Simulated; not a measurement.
Runs of the program on ScCl. Symmetry: R-3m, No. 166, trigonal system. Conventional cell: a = 3.473 Å, b = 3.473 Å, c = 26.710 Å, α = 90.00°, β = 90.00°, γ = 120.00°. Sc (site symmetry 3m) has 3 Cl at 2.59 Å as nearest neighbours. Cl (site symmetry 3m) has 3 Sc at 2.59 Å as nearest neighbours.

```tsv
screening (1/Å)	gap on the mesh (eV)	largest force (eV/Å)
0.2	none	0.45
0.3	none	(a)
0.1	none	0.46
0.6	none	0.37
0.15	none	0.45
0.4	none	0.40
```

Alike in all rows: task single point; level HSE06 form with a typed share of exact exchange; potentials or basis built-in PAW; no spin polarisation; cell as given; k mesh 5 × 5 × 5; cutoff (eV) 420; smearing fermi-dirac 0.05 eV; the mesh is coarse, so values aren't converged.

Question: Fill in the values left out.

Answer: (a) 0.42.

Caveats: all runs use coarse meshes; the PAW data sets come from PBE, with cores solved anew for the run's functional, which leaves a small shift of forces and pressure.

A k mesh can miss the band edges.

A gap of «none» marks a metal or a gap under the smearing width.

Not every run made on this cell is shown here.

Time and hardware: 6 timed runs behind this (inputs of 4 atoms) needed 35 to 44 s of wall time each (median 41 s), on 2 threads of Intel Xeon 6975P-C (Granite Rapids). The hosts were shared, and the program was a development build.
